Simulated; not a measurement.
**Na3N**

The computed numbers are results of PBEsol, scalar-relativistic (no spin polarisation) in a plane-wave PAW code at 420 eV, Γ-centred 8×8×8 mesh, 0.05 eV Gaussian smearing. The datasets are the program's generated set soft_2.

```
Na N
1.0
     4.69930    0.00000    0.00000
     0.00000    4.69930    0.00000
     0.00000    0.00000    4.69930
Na N
3 1
Direct
  0.50000 0.00000 0.00000
  0.00000 0.50000 0.00000
  0.00000 0.00000 0.50000
  0.00000 0.00000 0.00000
```

The chain of runs began from a measured cell (COD), expanded in volume.

The cell has space group Pm-3m (read at 0.01 Å). In it the stress is 0.00, 0.00, 0.00, 0.00, 0.00, 0.00 GPa and the largest force component 0.000 eV/Å. Each change below starts from this cell, without further relaxation. Stress is in GPa, positive in compression, in the order xx, yy, zz, yz, xz, xy; energies are counted from the cell above and are free energies with the smearing's entropy, which match forces and stress in a metal.

Task: One atom was moved along a Cartesian axis, and these forces appeared. Which atom, and about how far?
```tsv
atom	Fx (eV/Å)	Fy	Fz
Na1	0.000	0.000	0.018
Na2	0.000	0.000	0.018
Na3	0.000	0.000	-0.115
N4	0.000	0.000	0.079
```

Result: Atom 3 (Na) is moved by 0.02 Å along z; the energy changes by 1.1 meV per cell.

Task: What stress follows from an engineering strain of 1 % in yz, atoms carried along?

Result: 0.00, 0.00, 0.00, -0.07, 0.00, 0.00 GPa; the energy changes by 0.2 meV per cell.
The change of the stress over the strain gives a clamped-atom stiffness of about 7.1 GPa for this component.

Run times: 3 timed runs behind this (PBEsol single point; inputs of 4 atoms) took 2.9 to 6 s of wall time each, on 4 threads (processor not recorded). Launch command: `dft run input.yaml --threads 4 --pin off --max-ram 4096MiB --backend cpu --events-out ev --progress --plain --runs-dir out`. The program was a development build.
